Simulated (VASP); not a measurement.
**ZrTi under changes of volume**

One of the cells (20.732 Å³/atom); the others are scaled copies at fixed shape and fractional positions:

```xyz
2
Lattice="3.1325 0.0000 0.0000 0.0000 3.1325 0.0000 0.0000 0.0000 4.2256" Properties=species:S:1:pos:R:3 pbc="T T T"
Zr    1.5663    1.5663    2.1128
Ti    0.0000    0.0000    0.0000
```

The cell comes from a database or a generator and needn't be the stable form of this composition.

```yaml
Program: VASP 6.6.1
Functional: PBE
Potentials_or_basis: VASP PAW PBE potentials, release 64 (Zr_sv, Ti_sv)
Cutoff: 520 eV
k_mesh: 9 × 9 × 6
Occupations: fermi-dirac, width 0.05 eV
Spin: no spin polarisation
```

| volume (Å³/atom) | energy over the lowest point (meV/atom) | pressure (GPa) |
| --- | --- | --- |
| 19.106 | 20.80 | 6.5 |
| 19.513 | 7.50 | 4.1 |
| 19.919 | 0.00 | 1.9 |
| 20.732 | ? | ? |
| 21.139 | 7.58 | -3.6 |
| 21.545 | 18.74 | -5.1 |

What does the run at 20.732 Å³/atom give?

Energy over the lowest point 0.48 meV/atom; pressure -1.9 GPa.

Worked out: A Birch-Murnaghan fit of order 3 (a polynomial in V^(-2/3)) to the other rows has its minimum at 20.30 Å³/atom with B0 = V·E''(V) = 96 GPa and B' = 3.4 at fixed shape and positions, which overstates the stiffness. It gives 0.46 meV/atom at 20.732 Å³/atom, against the run's 0.48, and -dE/dV = -1.9 GPa, against -1.9.

Energies are extrapolated to zero smearing.

Timing: 6 timed runs behind this (PBE equation of state; inputs of 2 atoms) took 26 to 35 s of wall time each (median 29 s), on one MPI rank of Intel Xeon Platinum 8488C (Sapphire Rapids). Launch command: `mpirun -np 1 vasp_std > vasp.out`. The hosts were shared with other jobs, which can slow a run.
